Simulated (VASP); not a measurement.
# Forces in the RPA: does this mistake matter? (loose self-consistency before the forces)

Each of these inputs has this fault, where another one for the same material works. The last column compares the two results.

| Material | What happens |
|---|---|
| AlN, P1 (no. 1) | little changes: RPA forces within 0.02 eV/Å |
| C, P-1 (no. 2) | little changes: RPA forces within 0.02 eV/Å |
| BN, P1 (no. 1) | little changes: RPA forces within 0.02 eV/Å |
| NaH, P1 (no. 1) | little changes: RPA forces within 0.02 eV/Å |
| LiF, P1 (no. 1) | little changes: RPA forces within 0.02 eV/Å |
| Si, C2/m (no. 12) | little changes: RPA forces within 0.02 eV/Å |

In nearly all the cases run it changes little. For AlN: the run ends normally, and stays near the working input's results: RPA forces within 0.02 eV/Å.

The input for AlN that works:

INCAR.step1:
```
SYSTEM = AlN
  ALGO = Normal
  EDIFF = 1E-8
  ENCUT = 500
  GGA = PE
  ISMEAR = 0
  LASPH = .TRUE.
  LCHARG = .FALSE.
  LREAL = .FALSE.
  LWAVE = .TRUE.
  PREC = Accurate
  SIGMA = 0.05
```

INCAR.step2, as INCAR.step1 but for:
```
- ALGO = Normal
- LWAVE = .TRUE.
+ ALGO = RPAR
+ ISIF = 0
+ LFOCKSTD = .TRUE.
+ LRPAFORCE = .TRUE.
+ LWAVE = .FALSE.
+ MAXMEM = 3500
+ NOMEGA = 10
+ PRECFOCK = Normal
```

KPOINTS:
```
Automatic mesh
0
Gamma
  2 2 2
  0 0 0
```

POSCAR:
```
AlN
1.0
    0.0000000000      2.1839935596      2.1839935596
    2.1839935596      0.0000000000      2.1839935596
    2.1839935596      2.1839935596      0.0000000000
Al N
1 1
Direct
    0.0049070000     -0.0625670000      0.0067090000
    0.2525160000      0.2028740000      0.2341290000
```

Commands (each step's output is kept before the next begins):
```
cat potpaw_PBE.64/Al_GW/POTCAR potpaw_PBE.64/N_GW/POTCAR > POTCAR
cp INCAR.step1 INCAR
mpirun -np 4 vasp_std > vasp.out
cp INCAR.step2 INCAR
mpirun -np 4 vasp_std > vasp.out
```

Changes against the working input:
```
(all steps)
- EDIFF = 1e-08
+ EDIFF = 0.001
```

Run times: 18 timed runs behind this (inputs of 2 atoms) needed 23 s to 90 min of wall time each (median 2.5 min), on 4 to 8 MPI ranks of various AMD EPYC and Intel Xeon processors. The hosts were shared with other jobs.
